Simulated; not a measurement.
Input, command and steps of a relaxation.

```yaml
crystal:
  lattice:
    - [0.0, 2.783844378, 2.783844378]
    - [2.783844378, 0.0, 2.783844378]
    - [2.783844378, 2.783844378, 0.0]
  atoms:
    - { symbol: P, position: [0.0, 0.0, 0.0] }
    - { symbol: Ir, position: [0.25, 0.25, 0.25] }
    - { symbol: Ir, position: [0.75, 0.75, 0.75] }
basis:
  ecutwfc: 420
kpoints:
  mp_grid: { grid: [14, 14, 14] }
hamiltonian:
  xc: pbe
scf:
  occupations: { method: gaussian, width: 0.1 }
output:
  forces: true
  stress: true
  eigenvalues: true
relax:
  adjacent_minimum: "off"
  f_tol: 0.008
  max_steps: 50
  cell: { stress_tol: 0.08, p_target: 1.0 }
```

```bash
dft run input.yaml --threads 1 --pin off --max-ram 1331MiB --backend cpu --events-out ev --progress --plain --runs-dir out
```

Method: DFT PBE, scalar-relativistic, plane waves, PAW.

Of 4 frames 3 are shown, positions in Å and forces in eV/Å; the SCF threshold varies from step to step. Steps run on the plane waves of an earlier cell, with a Pulay correction in the pressure. The basis is chosen afresh for the last frame, the zero of the energies, and at times for earlier ones too; energy and pressure step there, also at an unchanged geometry. The relaxation lowers the enthalpy F + PV at the target pressure, so the free energy itself can rise.

```xyz
3
Lattice="0.0000 2.7838 2.7838 2.7838 0.0000 2.7838 2.7838 2.7838 0.0000" Properties=species:S:1:pos:R:3:forces:R:3 pbc="T T T" step=1 free_energy_over_end_meV_per_atom=1.06 pressure_GPa=2.78
P     0.0000    0.0000    0.0000    0.0000    0.0000    0.0000
Ir    1.3919    1.3919    1.3919    0.0000    0.0000    0.0000
Ir    4.1758    4.1758    4.1758    0.0000    0.0000    0.0000
3
Lattice="0.0000 2.7918 2.7918 2.7918 0.0000 2.7918 2.7918 2.7918 0.0000" Properties=species:S:1:pos:R:3:forces:R:3 pbc="T T T" step=2 free_energy_over_end_meV_per_atom=-0.09 pressure_GPa=0.36
P     0.0000    0.0000    0.0000    0.0000    0.0000    0.0000
Ir    1.3959    1.3959    1.3959    0.0000    0.0000    0.0000
Ir    4.1876    4.1876    4.1876    0.0000    0.0000    0.0000
3
Lattice="0.0000 2.7897 2.7897 2.7897 0.0000 2.7897 2.7897 2.7897 0.0000" Properties=species:S:1:pos:R:3:forces:R:3 pbc="T T T" step=4 free_energy_over_end_meV_per_atom=0.00 pressure_GPa=0.99
P     0.0000    0.0000    0.0000    0.0000    0.0000    0.0000
Ir    1.3948    1.3948    1.3948    0.0000    0.0000    0.0000
Ir    4.1845    4.1845    4.1845    0.0000    0.0000    0.0000
```

Spin–orbit coupling is left out, which can shift energies with elements as heavy as these.

Timing: the run behind this (3 atoms in its input) took 25 s on one thread (processor not recorded). The program was a development build.
